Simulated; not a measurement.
## Cs₂PdC₂: do energies and stresses tell the same story?

These are results of DFT r2SCAN, scalar-relativistic, plane waves, PAW, not measurements.

Cutoff 500 eV; k points 6×6×6 on the computed 5-atom cell (Γ-centred); Gaussian smearing, width 0.02 eV; no spin polarisation.

Relaxed cell: P-3m1, a = 5.677 Å, b = 5.677 Å, c = 5.281 Å, α = 90.00°, β = 90.00°, γ = 120.00°, 5 atoms in the primitive cell. Whether it is the stable form of this composition wasn't checked.

Energies at zero smearing and pressures from the stress tensor, at volumes with shape and atoms relaxed:
| V (Å³/atom) | E − E(first) (meV/atom) | P (GPa) |
| --- | --- | --- |
| 27.708 | 0.00 | 1.76 |
| 28.593 | -6.98 | 0.80 |
| 29.477 | -9.11 | -0.01 |
| 30.361 | -7.18 | -0.68 |
| 31.246 | -1.82 | -1.24 |

Question: Check P = −dE/dV between neighbouring volumes, and get the bulk modulus from the pressures alone.

Answer: With 1 eV/Å³ = 160.2 GPa:
```json
{"middle V (Å³/atom)": "28.151", "−ΔE/ΔV (GPa)": "1.265", "mean P (GPa)": "1.280"}
{"middle V (Å³/atom)": "29.035", "−ΔE/ΔV (GPa)": "0.386", "mean P (GPa)": "0.398"}
{"middle V (Å³/atom)": "29.919", "−ΔE/ΔV (GPa)": "-0.351", "mean P (GPa)": "-0.341"}
{"middle V (Å³/atom)": "30.803", "−ΔE/ΔV (GPa)": "-0.970", "mean P (GPa)": "-0.959"}
```

The two differ by 0.02 GPa at most. The mean of two end pressures misses the average over a step by about ΔV² P″/12, up to 0.01 GPa here; with that taken off 0.00 GPa remains. Around V = 29.477 Å³/atom, the two neighbours give B = −V ΔP/ΔV = 29.477 × 1.48 / 1.769 = 24.6 GPa, against B0 = 24.5 GPa from the Birch–Murnaghan fit of the energies.

Wall times with 5 atoms in the input, where recorded: r2SCAN fixed-volume relaxation (4 runs), 82 to 91 s each; r2SCAN cell relaxation, 95 s; r2SCAN single point, 1.8 min. They ran on one thread (processor not recorded). Each time covers all that its run computed. The program was a development build.
